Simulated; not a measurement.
Clean, relaxed (100) surface of BP, space group F-43m (No. 216) (top face towards +c; atoms held fixed, by place in the list: 1, 2, 3, 4):

```yaml
crystal:
  lattice:
    - [3.20781, 0.00000, 0.00000]
    - [0.00000, 3.20781, 0.00000]
    - [0.00000, 0.00000, 24.93893]
  atoms:
    - { symbol: P, position: [0.00000, 0.50000, 0.34083] }
    - { symbol: B, position: [0.50000, 0.50000, 0.38631] }
    - { symbol: P, position: [0.50000, 0.00000, 0.43179] }
    - { symbol: B, position: [0.00000, 0.00000, 0.47726] }
    - { symbol: P, position: [0.00000, 0.50000, 0.52281] }
    - { symbol: B, position: [0.50000, 0.50000, 0.56760] }
    - { symbol: P, position: [0.50000, 0.00000, 0.61475] }
    - { symbol: B, position: [0.00000, 0.00000, 0.65207] }
```

These are results of DFT r2SCAN, scalar-relativistic, plane waves, PAW, not measurements. Plane waves to 500 eV, a k mesh through Γ of 8×8×1 on the computed 8-atom cell and Gaussian smearing (0.05 eV); no spin polarisation. The cell repeats along c with a dipole correction in the vacuum.

With the adsorbate the run is spin-polarised, so any moments that the slab's own atoms take up count into E_ads.

O (atom) is adsorbed on the top face, one adsorbate per 10.3 Å², and relaxed from 3 starting sites (fractions of a and b). E_ads counts from the clean slab and the free adsorbate (spin-polarised where it has unpaired electrons); negative means bound. Heights count from the highest slab atom after relaxation. Δφ is the top face's. Δp counts per cell along +c. Bonded neighbours lie within 1.25 times the sum of covalent radii (1.35 for H) and, on that scale, within 12 % of the closest. With the adsorbate the cell is lengthened along c to keep the vacuum.

```
                                                  start ends at E_ads (eV) height (Å) shortest contact  Δφ (eV)  Δp (e·Å)
                                top (B) at (0.00, 0.00) (0.00, 0.00), 1 bonded neighbour (B)       -7.30        1.23        O–B 1.24 Å    +4.11    -0.233
hollow (P-B) at (0.75, 0.50), 0.8 Å under the top layer (0.50, 0.50), 1 bonded neighbour (B), largest slab move 2.9 Å       -4.50       -3.02        O–B 1.25 Å    -0.33    +0.019
bridge (B-B) at (0.00, 0.50), 1.0 Å under the top layer (0.00, 0.50), 2 bonded neighbours (B)       -6.67        0.47        O–B 1.67 Å    +1.69    -0.096
```

Among the sites tried, the lowest end comes from the top (B) at (0.00, 0.00) start; other sites may lie lower.

Each end is the local minimum or symmetric point that its start leads to. Where slab atoms move by over 1 Å the face has restacked or been rebuilt, which that row's energy includes. The slab is only 7.9 Å thick, so the energies aren't converged with thickness.

The state reached may not be the lowest one.

Cost: 4 runs of about 2.1 core-hours in all, on Intel Xeon Platinum 8259CL (Skylake/Cascade Lake) (shared hosts).